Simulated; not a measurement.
## Polymorphs of AsS

All numbers below come from DFT PBE, scalar-relativistic, plane waves, PAW. All cells share a 420 eV cutoff and Γ-centred k meshes spaced at most 0.3 Å⁻¹ (0.19 for metals, 2π included).

All energies are static (0 K, no zero-point motion). Only the structures computed here compete, so a lower one can exist. The k mesh leaves about 4 meV/atom of noise in metals. No dispersion correction is applied, so the spacing between layers, chains or molecules is poorly fixed, and with it the volume and density (AsS P2_1/c). No run is spin-polarised.

| # | started from | space group | atoms | V (Å³/atom) | ΔE (meV/atom) | gap on mesh (eV) |
| --- | --- | --- | --- | --- | --- | --- |
| 1 | database cell | P2_1/c (No. 14) | 32 | 31.4 | 0 | 2.01 |
| 2 | sites of a reported LiO cell, changed | P6_3/mmc (No. 194) | 8 | 18.9 | 389 | 0.00 |

The lowest structure: Space group P2_1/c (No. 14), monoclinic, a = 7.141 Å, b = 14.908 Å, c = 10.419 Å, β = 114.9°. As on Wyckoff site e (4 atoms of the primitive cell) has 2 S at 2.26 Å and 1 As at 2.63 Å; As on Wyckoff site e (4 atoms of the primitive cell) has 2 S at 2.26 Å and 1 As at 2.63 Å; around As on Wyckoff site e (4 atoms of the primitive cell) lie 2 S at 2.25–2.26 Å and 1 As at 2.63 Å; As on Wyckoff site e (4 atoms of the primitive cell) has 2 S at 2.25 Å and 1 As at 2.63 Å; around S on Wyckoff site e (4 atoms of the primitive cell) lie 2 As at 2.26 Å. Its energy against the elements is -0.146 eV/atom. Formation energies are uncorrected and refer to the lowest elemental structures computed at the same level.

```
As S
1.0
     7.14145    0.00000    0.00000
     0.00000   14.90751    0.00000
    -4.38683    0.00000    9.45005
As S
16 16
Direct
  0.64957 0.99012 0.86666
  0.35043 0.49012 0.63334
  0.35043 0.00988 0.13334
  0.64957 0.50988 0.36666
  0.46086 0.13823 0.57729
  0.53914 0.63823 0.92271
  0.53914 0.86177 0.42271
  0.46086 0.36177 0.07729
  0.86440 0.12300 0.68478
  0.13560 0.62300 0.81522
  0.13560 0.87700 0.31522
  0.86440 0.37700 0.18478
  0.68735 0.15939 0.94627
  0.31265 0.65939 0.55373
  0.31265 0.84061 0.05373
  0.68735 0.34061 0.44627
  0.38494 0.00593 0.65103
  0.61506 0.50593 0.84897
  0.61506 0.99407 0.34897
  0.38494 0.49407 0.15103
  0.89610 0.98582 0.78485
  0.10390 0.48582 0.71515
  0.10390 0.01418 0.21515
  0.89610 0.51418 0.28485
  0.43366 0.21882 0.75227
  0.56634 0.71882 0.74773
  0.56634 0.78118 0.24773
  0.43366 0.28118 0.25227
  0.94578 0.19942 0.88806
  0.05422 0.69942 0.61194
  0.05422 0.80058 0.11194
  0.94578 0.30058 0.38806
```

The second: Space group P6_3/mmc (No. 194), hexagonal, a = 3.539 Å, c = 13.955 Å. Around As on Wyckoff site d (2 atoms of the primitive cell) lie 6 S at 2.74 Å; As on Wyckoff site a (2 atoms of the primitive cell) is coordinated by 6 S at 2.63 Å; S has 6 As at 2.63–2.74 Å.

Cost: 6 of the runs behind this (inputs of 2 to 32 atoms) needed 3.1 s to 3 min of wall time each (median 38 s), on 1 to 10 threads of Intel Xeon 6975P-C (Granite Rapids) or Intel Xeon Platinum 8259CL (Skylake/Cascade Lake), where recorded. Launch command of the longest: `dft run input.yaml --threads 4 --pin off --max-ram 10240MiB --backend cpu --events-out ev --progress --plain --runs-dir out`. Some hosts were shared, and the program was a development build.
